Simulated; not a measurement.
## BiSe: energy along a strain

BiSe, Fm-3m, a = 6.160 Å. The structure is a Materials Project entry; whether it is the stable form wasn't checked. The program: PBE, PAW, 420 eV, Γ-centred 18×18×18 mesh on 2 atoms, Gaussian smearing 0.15 eV; no spin polarisation. Cell vectors (Å): 0.000 3.080 3.080; 3.080 0.000 3.080; 3.080 3.080 0.000. The cell is strained by x per cent times the pattern (1 1 0 0 0 0) in the order xx yy zz yz xz xy (engineering shears), with fractional coordinates held. y is the free energy over the start, V0 = 29.220 Å³/atom.

| x (%) | y (meV/atom) |
| --- | --- |
| -2.00 | 11.52 |
| -1.50 | 6.52 |
| -1.00 | 2.97 |
| 0.00 | 0.00 |
| 0.50 | ? |
| 1.50 | 4.79 |
| 2.00 | 8.60 |

Fit y = c1 x + c2 x² + c3 x³ to the other rows, get the stiffness along the pattern, and predict the missing energy.

Least squares on the rows shown. y = −0.3729 x + 2.514 x² − 0.08943 x³. The clamped-ion stiffness p·C·p = 2 × 25.14 eV × 160.2 / 29.220 Å³ = 276 GPa; c1 is there for the stress left in the start, which by itself gives a slope of -0.37 meV/atom per %. At x = 0.50 the fit asked for gives 0.43 meV/atom. The run gave 0.43 meV/atom, the same to the digits shown.

Spin polarisation was left out, and a magnetic state may lie lower. Spin–orbit coupling is left out, which can shift energies with elements as heavy as these.

Cost: 7 runs of about 1.9 core-minutes in all, on Intel Xeon Platinum 8488C (Sapphire Rapids) (shared hosts).